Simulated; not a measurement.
The system is Nb.

```xyz
1
Lattice="0.0000 2.1150 2.1150 2.1150 0.0000 2.1150 2.1150 2.1150 0.0000" Properties=species:S:1:pos:R:3 pbc="T T T"
Nb    0.0000    0.0000    0.0000
```

This isn't the form of Nb at room conditions, which is bcc.

Base run:

```yaml
Program: an electronic-structure code
Functional: r2SCAN
Potentials_or_basis: all-electron LAPW, scalar-relativistic
Cutoff: 200 eV (chosen from the basis error)
Basis_error_allowed: 0.001 eV/atom
k_mesh: 11 × 11 × 11
Occupations: fermi-dirac, width 0.05 eV
Spin: no spin polarisation
```

Its results: pressure -2.5 GPa.

**Question.** The run is repeated on the same cell with these changes: functional from r2SCAN to PBEsol. What comes out?

**Answer.** Pressure -7.4 GPa.

Of two timed runs behind this, the shorter needed 3.5 s of wall time and the longer 5.2 s, on one thread of AMD EPYC 7R13 (Zen 3). The hosts were shared with other jobs. The program was a development build.
